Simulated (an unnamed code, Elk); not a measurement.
**Deep levels in Sr**

```
Sr
1.0
    -2.40221    2.40221    2.40221
     2.40221   -2.40221    2.40221
     2.40221    2.40221   -2.40221
Sr
1
Direct
  0.00000 0.00000 0.00000
```

Conventional cell: a = 4.804 Å, b = 4.804 Å, c = 4.804 Å, α = 90.00°, β = 90.00°, γ = 90.00°. Around Sr (atom 1) lie 8 Sr at 4.16 Å.

Structure from Materials Project entry mp-95 (possibly hypothetical), not relaxed further.

The calculation used DFT, PBE, all-electron APW+lo, Dirac cores, scalar-relativistic bands (Elk 11.2.3 with local patches).

Sampling and basis: a Γ-centred 10×10×10 k mesh, Fermi–Dirac smearing of 0.0816 eV, R·Kmax = 8 on the mean sphere radius, lmax = 10, no spin polarisation; local orbitals for empty d or f shells were added to the species files; the unnamed code's LAPW agrees with Elk's plain run of this crystal in finding no gap (where the two part, Elk's levels and gaps are left out).

Levels are Kohn–Sham eigenvalues in eV below the Fermi level. Cores are solved by the Dirac equation on point nuclei, without Breit or QED terms; the bands are scalar-relativistic. These are initial-state values: measured binding energies are usually larger (except deep s levels of the heaviest atoms), while splittings and shifts carry over better.

Sr (sphere radius 2.60 bohr, 35.90 e inside): 1s 15926.8, 2s 2152.5, 2p1/2 1958.47, 2p3/2 1890.06, 3s 329.29, 3p1/2 258.82, 3p3/2 248.34, 3d3/2 124.70, 3d5/2 122.87

(1) What are the spin–orbit splittings of the core shells of Sr?

Results:

(1) 2p 68.4 eV, 3p 10.5 eV, 3d 1.8 eV.

Wall times: unnamed code, 1.6 s on one thread (processor not recorded). Time covers all that its run computed. The unnamed code was a development build.
